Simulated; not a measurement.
## Lattice vibrations of Ni$_{3}$Ge at Γ

All numbers below come from DFT PBE, scalar-relativistic, plane waves, PAW. Cutoff 420 eV, 14×14×14 k-points (Γ-centred), Fermi-Dirac smearing of 0.15 eV. No spin polarisation. Phonons by linear response, acoustic sum rule imposed.

The cell, relaxed at this level:
```
Ni Ge
1.0
     3.58043    0.00000    0.00000
     0.00000    3.58043    0.00000
     0.00000    0.00000    3.58043
Ni Ge
3 1
Direct
  0.50000 0.00000 0.50000
  0.00000 0.50000 0.50000
  0.50000 0.50000 0.00000
  0.00000 0.00000 0.00000
```

It was relaxed at this level from a Materials Project cell. In a metal, frequencies depend on the k mesh and the smearing, soft modes most.

(1) Is this structure stable against zone-centre distortions?

(2) List the optical modes at Γ (i marks imaginary ones).

Results:

(1) Yes, at Γ: no optical mode is imaginary. Strains and other wave vectors aren't tested by this run.

(2)
| frequency (THz) | degeneracy |
| --- | --- |
| 4.83 | 3 |
| 5.41 | 3 |
| 8.35 | 3 |

Cost: the PBE phonon run behind this took 9.4 min on one thread of Arm Neoverse V2, with a peak memory of 2.3 GiB. Command: `dft run input.yaml --threads 1 --pin off --max-ram 2560MiB --backend cpu --events-out ev --progress --plain --runs-dir out`. The host was shared, and the program was a development build.
